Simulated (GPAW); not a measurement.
# WS2 (P6_3/mmc) in GPAW: a series of runs

The runs below take WS2 through band structure, single point, with LDA, GLLB-SC, TB-mBJ.

All numbers are computed with GPAW 26.7.0; they aren't measurements. Logs are shortened: lines on timing, memory, paths and dates and some standing lists are left out, and cuts for length are marked. The log counts tension as positive stress, the text compression.

## Step 1: Starting point

Symmetry: P6_3/mmc, No. 194, hexagonal system. Conventional cell: a = 3.153 Å, b = 3.153 Å, c = 12.323 Å, α = 90.00°, β = 90.00°, γ = 120.00°. W (site symmetry -6m2) is surrounded by 6 S at 2.40 Å. S (site symmetry 3m) has 3 W at 2.40 Å as nearest neighbours.

## Step 2: Band structure, LDA, spin-orbit coupling, no magnetisation

run.py reads:

```python
import numpy as np
from ase import Atoms
from ase.dft.bandgap import bandgap
from ase.io import write
from ase.units import GPa
from gpaw import GPAW, PW
from gpaw.spinorbit import soc_eigenstates

atoms = Atoms(['W', 'W', 'S', 'S', 'S', 'S'],
              cell=[[3.1532, 0.0, 0.0],
                    [-1.5766, 2.7307513032, 0.0],
                    [0.0, 0.0, 12.323]],
              scaled_positions=[[0.3333333333, 0.6666666667, 0.25],
                                [0.6666666667, 0.3333333333, 0.75],
                                [0.3333333333, 0.6666666667, 0.6225],
                                [0.6666666667, 0.3333333333, 0.1225],
                                [0.3333333333, 0.6666666667, 0.8775],
                                [0.6666666667, 0.3333333333, 0.3775]],
              pbc=True)

calc = GPAW(mode=PW(600),
            xc='LDA',
            kpts={'size': (6, 6, 2), 'gamma': True},
            occupations={'name': 'fermi-dirac', 'width': 0.05},
            nbands=46,
            convergence={'density': 1e-05, 'energy': 1e-05},
            maxiter=150,
            txt='gpaw.txt')
atoms.calc = calc
energy = atoms.get_potential_energy()
forces = atoms.get_forces()
stress = atoms.get_stress()
calc.write('gs.gpw')
write('result.traj', atoms)
print(f'Energy: {energy:.6f} eV')
print('Forces (eV/A):')
print(forces.round(4))
print('Stress (GPa):', (stress / GPa).round(3))
print('Fermi level:', round(calc.get_fermi_level(), 4), 'eV')
print(f'Gap: {bandgap(calc)[0]:.4f} eV, direct: {bandgap(calc, direct=True)[0]:.4f} eV')

path = atoms.cell.bandpath('GMKGALHA,LM,KH', npoints=80, eps=1e-4)
bs_calc = calc.fixed_density(kpts=path, symmetry='off', nbands=69,
                             convergence={'bands': 'CBM+6.0', 'eigenstates': 1e-6}, txt='bands.txt')
bs = bs_calc.band_structure()
bs.write('bs.json')
print(f'Gap on the path: {bandgap(bs_calc)[0]:.4f} eV')

soc = soc_eigenstates(bs_calc, theta=54.7, phi=45)
np.savetxt('soc_bands.dat', soc.eigenvalues(), fmt='%.4f')
mesh = soc_eigenstates('gs.gpw', theta=54.7, phi=45)
np.savetxt('soc_mesh.dat', mesh.eigenvalues(), fmt='%.4f')
print('Fermi level with spin-orbit coupling:', round(mesh.fermi_level, 4), 'eV')
```

Potentials or basis: the program's PAW data sets (release 1.2.1) made for this functional, pw.

On the command line:

```
> OMP_NUM_THREADS=1 python run.py
```

gpaw.txt:

```text
__  _  _
 | _ |_)|_||  |
 |__||  | ||/\| - 26.7.0

Input parameters:
  mode=PW(ecut=600.0),
  convergence={'density': 1e-05, 'energy': 1e-05},
  kpts=MonkhorstPack(size=(6, 6, 2), gamma=True),
  maxiter=150,
  nbands=46,
  occupations=Occupations(name='fermi-dirac', width=0.05),
  xc=XC(name='LDA')

Diagonalizing LCAO Hamiltonian
Converting LCAO to pw mode

        S

           W
        S

           S
        W

           S

Atoms  # Å, Bohr magnetons
|   | symbol |         x |        y |         z |    initial magnetic moments |
|---|--------|-----------|----------|-----------|-----------------------------|
| 0 |      W | -0.000000 | 1.820501 |  3.080750 | ( 0.0000,  0.0000,  0.0000) |
| 1 |      W |  1.576600 | 0.910250 |  9.242250 | ( 0.0000,  0.0000,  0.0000) |
| 2 |      S | -0.000000 | 1.820501 |  7.671068 | ( 0.0000,  0.0000,  0.0000) |
| 3 |      S |  1.576600 | 0.910250 |  1.509567 | ( 0.0000,  0.0000,  0.0000) |
| 4 |      S | -0.000000 | 1.820501 | 10.813432 | ( 0.0000,  0.0000,  0.0000) |
| 5 |      S |  1.576600 | 0.910250 |  4.651933 | ( 0.0000,  0.0000,  0.0000) |

Unit cell  # Å
| periodic |         x |        y |         z |   lengths |     angles |
|----------|-----------|----------|-----------|-----------|------------|
|      yes |  3.153200 | 0.000000 |  0.000000 |  3.153200 |  90.000000 |
|      yes | -1.576600 | 2.730751 |  0.000000 |  3.153200 |  90.000000 |
|      yes |  0.000000 | 0.000000 | 12.323000 | 12.323000 | 120.000000 |

Number of symmetries: 12
Symmetry operations  # r_c * U_cc + t_c -> r_c
|    | kind |            matrix            |
|----|------|------------------------------|
|  0 |  σ   |  1, 1, 0,  0,-1, 0,  0, 0, 1 |
|  1 |  S6  |  1, 1, 0, -1, 0, 0,  0, 0,-1 |
|  2 |  E   |  1, 0, 0,  0, 1, 0,  0, 0, 1 |
|  3 |  C2  |  1, 0, 0, -1,-1, 0,  0, 0,-1 |
|  4 |  C2  |  0, 1, 0,  1, 0, 0,  0, 0,-1 |
|  5 |  C3  |  0, 1, 0, -1,-1, 0,  0, 0, 1 |
|  6 |  S6  |  0,-1, 0,  1, 1, 0,  0, 0,-1 |
|  7 |  σ   |  0,-1, 0, -1, 0, 0,  0, 0, 1 |
|  8 |  σ   | -1, 0, 0,  1, 1, 0,  0, 0, 1 |
|  9 |  i   | -1, 0, 0,  0,-1, 0,  0, 0,-1 |
| 10 |  C3  | -1,-1, 0,  1, 0, 0,  0, 0, 1 |
| 11 |  C2  | -1,-1, 0,  0, 1, 0,  0, 0,-1 |

BZ-sampling:
  Number of BZ points: 72
  Number of IBZ points: 14

  Monkhorst-Pack size: [6, 6, 2]
  Monkhorst-Pack shift: [0.08333333333333333, 0.08333333333333333, 0.25]

K-points  # in reciprocal-cell coordinates
|     |                                coordinates |     weight |
|-----|--------------------------------------------|------------|
|   0 | (  0.00000000,   0.00000000,   0.00000000) | 0.01388889 |
|   1 | (  0.00000000,   0.00000000,   0.50000000) | 0.01388889 |
|   2 | (  0.16666667,   0.00000000,   0.00000000) | 0.08333333 |
|   3 | (  0.16666667,   0.00000000,   0.50000000) | 0.08333333 |
|   4 | (  0.33333333,  -0.16666667,   0.00000000) | 0.08333333 |
|   5 | (  0.33333333,  -0.16666667,   0.50000000) | 0.08333333 |
|   6 | (  0.33333333,   0.00000000,   0.00000000) | 0.08333333 |
|   7 | (  0.33333333,   0.00000000,   0.50000000) | 0.08333333 |
|   8 | (  0.33333333,   0.33333333,   0.00000000) | 0.02777778 |
|   9 | (  0.33333333,   0.33333333,   0.50000000) | 0.02777778 |
| ... |                                            |            |
|  13 | (  0.50000000,   0.50000000,   0.50000000) | 0.04166667 |

Plane wave coefficients: 3554
Cutoff: 600.0 eV

Spin-components: 1 (collinear spins)
Bands:           46
Projectors:      32
Spin-degeneracy: 2
Datatype:        complex128

Parallelization:
  kpt:    1
  domain: 1
  band:   1

Density:
  Valence electrons: 52.0
  Components: 1
  Grid points: [18 18 70]
  Charge: 0.0  # |e|

Potential:
  Grid points: [18 18 70]

species:
  W:
    name:    Tungsten
    Z:       74.0
    valence: 14
    core:    60
    charge:  0.0  # [|e|]
    compensation charges:
      type: gauss
      rc: 0.40  # [Å]
      lmax: 2
    cutoffs:
      filter: 2.36  # [Å]
      core: 3.02  # [Å]
    projectors
    | kind |    occ | energy [eV] | rcut [Å] |
    |------|--------|-------------|----------|
    |   5s |  2.000 |     -79.053 |    1.344 |
    |   6s |  2.000 |      -5.886 |    1.344 |
    |   5p |  6.000 |     -43.417 |    1.355 |
    |   6p |  0.000 |      -1.469 |    1.355 |
    |   5d |  4.000 |      -4.693 |    1.228 |
    |    d |        |      22.518 |    1.228 |

    Using partial waves for W as LCAO basis

  S:
    name:    Sulfur
    Z:       16.0
    valence: 6
    core:    10
    charge:  0.0  # [|e|]
    compensation charges:
      type: gauss
      rc: 0.24  # [Å]
      lmax: 2
    cutoffs:
      filter: 1.77  # [Å]
      core: 1.66  # [Å]
    projectors
    | kind |    occ | energy [eV] | rcut [Å] |
    |------|--------|-------------|----------|
    |   3s |  2.000 |     -17.278 |    0.974 |
    |   3p |  4.000 |      -7.106 |    0.979 |
    |    s |        |       9.933 |    0.974 |
    |    p |        |      20.105 |    0.979 |
    |    d |        |       0.000 |    0.900 |

    Using partial waves for S as LCAO basis

Reference energy: -920330.548201  # eV

eigensolver:
  PPCG
  Converge bands: occupied
  niter=2

density mixing:
  MSR1-Mixer
  Pratt-step length: 0.05
  Maximum mixing coefficient: 0.75
  Old densities: 10
  SVD Regularization: 0.005
  Good broyden scale: 1.0
  Trust region scale: 1.0
  Backstep threshold: 4.0
  History deletion threshold: 6.0
  Fourier metric: weight=20.0, sigma=0.015

occupation numbers:
  Fermi-Dirac:
    width: 0.0500  # eV

poisson solver:
  ecut: 4800.0  # eV

xc functional:
  name: None

convergence criteria:
[... 6 lines left out ...]
|iter     | |      energy | eigst |  dens |
|---------|-|-------------|-------|-------|
|iter:   1| |  -50.332354 | +0.46 |       |
|iter:   2| |  -50.561479 | -1.44 | -1.21 |
|iter:   3| |  -51.840062 | -0.93 | -1.23 |
|iter:   4| |  -49.953513 | -1.37 | -1.16 |
|iter:   5| |  -49.903935 | -2.56 | -1.68 |
|iter:   6| |  -49.987628 | -2.99 | -1.90 |
|iter:   7| |  -49.903437 | -3.30 | -1.95 |
|iter:   8| |  -49.902783 | -4.23 | -2.67 |
|iter:   9| |  -49.902773 | -5.73 | -3.26 |
|iter:  10| |  -49.902773c| -7.10 | -4.08 |
|iter:  11| |  -49.902773c| -7.57c| -4.62 |
|iter:  12| |  -49.902773c| -7.97c| -5.14c|

Converged in 12 steps
Energy contributions relative to reference atoms: (reference = -920330.548201)

Energy contributions:
  Kinetic:          29.499895
  Coulomb:         -33.158294
  Zero:              0.193664
  External:          0.000000
  Xc:              -46.438033
  Entropy:          -0.000008
  Spinorbit:         0.000000
  ----------------------------
  Free energy:     -49.902777
  Extrapolated:    -49.902773

dipole moment: (0.000004, 0.000006, 0.000029)  # |e|*Ang

Fermi level: 9.001
Eigenvalues  # (at kpt = [0.000, 0.000, 0.000])
| band index |      eig [eV] | occ [0-2] |
|------------|---------------|-----------|
|          0 |       -65.776 |     2.000 |
|        ... |               |           |
|         18 |         5.130 |     2.000 |
|         19 |         6.357 |     2.000 |
|         20 |         6.357 |     2.000 |
|         21 |         6.411 |     2.000 |
|         22 |         6.411 |     2.000 |
|         23 |         7.130 |     2.000 |
[... 8 lines left out ...]
|         32 |        11.149 |     0.000 |
|         33 |        11.149 |     0.000 |
|        ... |               |           |
|         45 |        21.086 |     0.000 |

Gap: 0.902 eV
Transition (v -> c):
  (s=0, k=0, n=25, [0.00, 0.00, 0.00]) -> (s=0, k=4, n=26, [0.33, -0.17, 0.00])
Direct/indirect transitions are different
Direct gap: 1.815 eV
Transition at: (s=0, k=8, n=25, [0.33, 0.33, 0.00])

Forces  # eV/Ang
|        x |        y |        z |
|----------|----------|----------|
|  0.00000 |  0.00000 | -0.00003 |  # W    0
| -0.00000 | -0.00000 |  0.00003 |  # W    1
|  0.00000 |  0.00000 |  0.40598 |  # S    2
|  0.00000 |  0.00000 |  0.40586 |  # S    3
|  0.00000 |  0.00000 | -0.40586 |  # S    4
|  0.00000 | -0.00000 | -0.40598 |  # S    5

Stress tensor  # eV/Ang^3
|         x |         y |        z |
|-----------|-----------|----------|
|  0.027094 | -0.000000 | 0.000000 |
| -0.000000 |  0.027094 | 0.000000 |
|  0.000000 |  0.000000 | 0.028262 |

# Writing to gs.gpw (mode='')
```

It took 3.2 min on 1 thread of AMD EPYC 7R43 (Zen 3), shared host; peak memory 0.73 GiB.

Results:

| Item | Value |
| --- | --- |
| Free energy | -49.9028 eV |
| Pressure | -4.4 GPa |
| Largest force | 0.406 eV/Å |
| Band gap on the k mesh | 0.86 eV, indirect (least direct gap 1.60 eV) |
| Band gap along the path | 0.86 eV, indirect (least direct gap 1.59 eV) |

Forces in eV/Å, atoms in the order of the input:
```
W    0.000  0.000  0.000
W    0.000  0.000  0.000
S    0.000  0.000  0.406
S    0.000  0.000  0.406
S    0.000  0.000 -0.406
S    0.000  0.000 -0.406
```

Levels at the corners of the path, in eV from the valence-band top:
```csv
point,band 50,band 51,band 52,band 53,band 54,band 55
Γ,-1.25,0.00,0.00,2.18,2.18,2.19
M,-1.49,-1.44,-1.44,2.12,2.12,2.16
K,-0.93,-0.43,-0.43,1.16,1.16,1.22
Γ,-1.25,0.00,0.00,2.18,2.18,2.19
A,-0.31,-0.31,-0.31,2.19,2.19,2.19
L,-1.47,-1.47,-1.47,2.15,2.15,2.15
H,-0.91,-0.47,-0.47,1.17,1.17,1.22
A,-0.31,-0.31,-0.31,2.19,2.19,2.19
L,-1.47,-1.47,-1.47,2.15,2.15,2.15
M,-1.49,-1.44,-1.44,2.12,2.12,2.16
K,-0.93,-0.43,-0.43,1.16,1.16,1.22
H,-0.91,-0.47,-0.47,1.17,1.17,1.22
```

Caveat: spin-orbit coupling was added after a scalar SCF, so levels and gaps hold it while energy, forces, pressure and moments don't; this program's spin-orbit splittings come out too wide for heavy elements. Expect the measured gap to be larger: semilocal functionals such as LDA lack the derivative discontinuity.

## Step 3: Single point, GLLB-SC

run.py reads:

```python
from ase import Atoms
from ase.dft.bandgap import bandgap
from ase.io import write
from gpaw import GPAW, PW

atoms = Atoms(['W', 'W', 'S', 'S', 'S', 'S'],
              cell=[[3.1532, 0.0, 0.0],
                    [-1.5766, 2.7307513032, 0.0],
                    [0.0, 0.0, 12.323]],
              scaled_positions=[[0.3333333333, 0.6666666667, 0.25],
                                [0.6666666667, 0.3333333333, 0.75],
                                [0.3333333333, 0.6666666667, 0.6225],
                                [0.6666666667, 0.3333333333, 0.1225],
                                [0.3333333333, 0.6666666667, 0.8775],
                                [0.6666666667, 0.3333333333, 0.3775]],
              pbc=True)

calc = GPAW(mode=PW(600),
            xc='GLLBSC',
            kpts={'size': (6, 6, 2), 'gamma': True},
            occupations={'name': 'fermi-dirac', 'width': 0.05},
            nbands=46,
            convergence={'density': 1e-05, 'energy': 1e-05},
            maxiter=150,
            txt='gpaw.txt')
atoms.calc = calc
energy = atoms.get_potential_energy()
calc.write('gs.gpw')
write('result.traj', atoms)
print('Fermi level:', round(calc.get_fermi_level(), 4), 'eV')
print(f'Gap: {bandgap(calc)[0]:.4f} eV, direct: {bandgap(calc, direct=True)[0]:.4f} eV')
```

Potentials or basis: the program's PAW data sets (release 1.2.1) made for this functional, pw.

On the command line:

```
> OMP_NUM_THREADS=1 python run.py
```

Wall time 49 s (1 thread of AMD EPYC 7R43 (Zen 3), shared host); peak memory 0.24 GiB.

Results (log left out):

```
Band gap on the k mesh, Kohn-Sham part alone : 1.11 eV, indirect (least direct gap 1.83 eV)
```

Levels at points of the mesh, in eV from the valence-band top:
```tsv
k point	band 23	band 24	band 25	band 26	band 27	band 28	band 29	band 30
(0.00, 0.00, 0.00)	-2.13	-1.54	-1.17	0.00	2.44	2.44	2.44	2.44
(0.00, 0.00, 0.50)	-2.15	-2.15	-0.31	-0.31	2.43	2.43	2.43	2.43
(0.50, 0.50, 0.00)	-1.95	-1.75	-1.70	-1.52	2.43	2.47	2.71	2.98
(0.50, 0.50, 0.50)	-1.85	-1.85	-1.59	-1.59	2.45	2.45	2.87	2.87
```

Caveat: a model potential gives levels but no total energy; spin-orbit coupling is left out, which moves the levels of the heavy elements. A k mesh can miss the band edges.

(Continued in part 2 of 2.)
